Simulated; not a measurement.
## HfIr3: computed DOS

```yaml
crystal:
  lattice:
    - [3.92600, 0.00000, 0.00000]
    - [0.00000, 3.92600, 0.00000]
    - [0.00000, 0.00000, 3.92600]
  atoms:
    - { symbol: Hf, position: [0.00000, 0.00000, 0.00000] }
    - { symbol: Ir, position: [0.00000, 0.50000, 0.50000] }
    - { symbol: Ir, position: [0.50000, 0.00000, 0.50000] }
    - { symbol: Ir, position: [0.50000, 0.50000, 0.00000] }
```

The conventional cell has a = 3.926 Å, b = 3.926 Å, c = 3.926 Å, α = 90.00°, β = 90.00°, γ = 90.00°. Hf (atom 1) has 12 Ir at 2.78 Å as nearest neighbours. Ir (atom 2) has 4 Hf at 2.78 Å and 8 Ir at 2.78 Å as nearest neighbours.

The geometry is COD entry 1522740, unchecked; take it as a test cell.

Spin polarisation is left out, and whether a magnetic state lies lower isn't shown here.

No spin–orbit coupling, which matters for the heavy atoms here.

Method: DFT, LDA, all-electron LAPW, scalar-relativistic.

Sampling and basis: a Γ-centred 11×11×11 k mesh, Fermi–Dirac smearing of 0.05 eV, basis error target 1 meV/atom, no spin polarisation.

States per eV and cell, averaged over 0.6 eV, from -5.8 to 3.6 eV, with energies (bin centres) from the Fermi level; empty bins are left out. The partial columns, the largest 4 alone, are projections on Löwdin-orthogonalised atomic shells (those that the program's projection atoms carry: the occupied ones and, for some elements, an empty d or f shell; other empty shells have no column), summed over atoms of an element. Weights on diffuse s and p shells depend on that basis and aren't pure angular character.

```json
{"E (eV)": "-5.6", "total": "4.71", "Ir 5d": "3.03", "Hf 5d": "0.63", "Ir 6s": "0.70", "Hf 6s": "0.27"}
{"E (eV)": "-5.0", "total": "5.13", "Ir 5d": "4.07", "Hf 5d": "0.53", "Ir 6s": "0.31", "Hf 6s": "0.15"}
{"E (eV)": "-4.4", "total": "3.67", "Ir 5d": "3.09", "Hf 5d": "0.34", "Ir 6s": "0.10", "Hf 6s": "0.06"}
{"E (eV)": "-3.8", "total": "4.30", "Ir 5d": "3.68", "Hf 5d": "0.38", "Ir 6s": "0.12", "Hf 6s": "0.02"}
{"E (eV)": "-3.2", "total": "5.26", "Ir 5d": "4.45", "Hf 5d": "0.41", "Ir 6s": "0.22", "Hf 6s": "0.03"}
{"E (eV)": "-2.6", "total": "4.36", "Ir 5d": "3.56", "Hf 5d": "0.33", "Ir 6s": "0.28", "Hf 6s": "0.04"}
{"E (eV)": "-2.0", "total": "6.76", "Ir 5d": "5.56", "Hf 5d": "0.76", "Ir 6s": "0.23", "Hf 6s": "0.05"}
{"E (eV)": "-1.4", "total": "4.97", "Ir 5d": "4.10", "Hf 5d": "0.53", "Ir 6s": "0.14", "Hf 6s": "0.04"}
{"E (eV)": "-0.8", "total": "4.75", "Ir 5d": "3.91", "Hf 5d": "0.44", "Ir 6s": "0.13", "Hf 6s": "0.09"}
{"E (eV)": "-0.2", "total": "3.76", "Ir 5d": "2.71", "Hf 5d": "0.50", "Ir 6s": "0.13", "Hf 6s": "0.22"}
{"E (eV)": "0.4", "total": "1.63", "Ir 5d": "1.30", "Hf 5d": "0.13", "Ir 6s": "0.04", "Hf 6s": "0.05"}
{"E (eV)": "1.0", "total": "1.94", "Ir 5d": "1.74", "Hf 5d": "0.09", "Ir 6s": "0.03", "Hf 6s": "0.02"}
{"E (eV)": "1.6", "total": "0.86", "Ir 5d": "0.79", "Hf 5d": "0.04", "Ir 6s": "0.01", "Hf 6s": "0.01"}
{"E (eV)": "2.2", "total": "0.73", "Ir 5d": "0.24", "Hf 5d": "0.31", "Ir 6s": "0.06", "Hf 6s": "0.01"}
{"E (eV)": "2.8", "total": "4.92", "Ir 5d": "1.74", "Hf 5d": "2.37", "Ir 6s": "0.47", "Hf 6s": "0.01"}
{"E (eV)": "3.4", "total": "5.40", "Ir 5d": "2.02", "Hf 5d": "2.58", "Ir 6s": "0.49", "Hf 6s": "0.06"}
```

**Question.** Which of the resolved shells contributes most within 0.3 eV of the Fermi level?

**Answer.** Ir 5d, with 76 % of all states there; Hf 5d follows with 11 %.

**Question.** Where is the centre of the filled Ir 5d states between -14 eV and the top of the filled states?

**Answer.** -2.99 eV from the Fermi level.

Run time: the run behind this (4 atoms in its input) took 2 min on one thread of Intel Xeon 6975P-C (Granite Rapids), with a peak memory of 1 GiB. Launch command: `dft run input.yaml --threads 1 --pin off --max-ram 4096MiB --backend cpu --events-out ev --progress --plain --runs-dir out`. The host was shared with other jobs. The program was a development build.
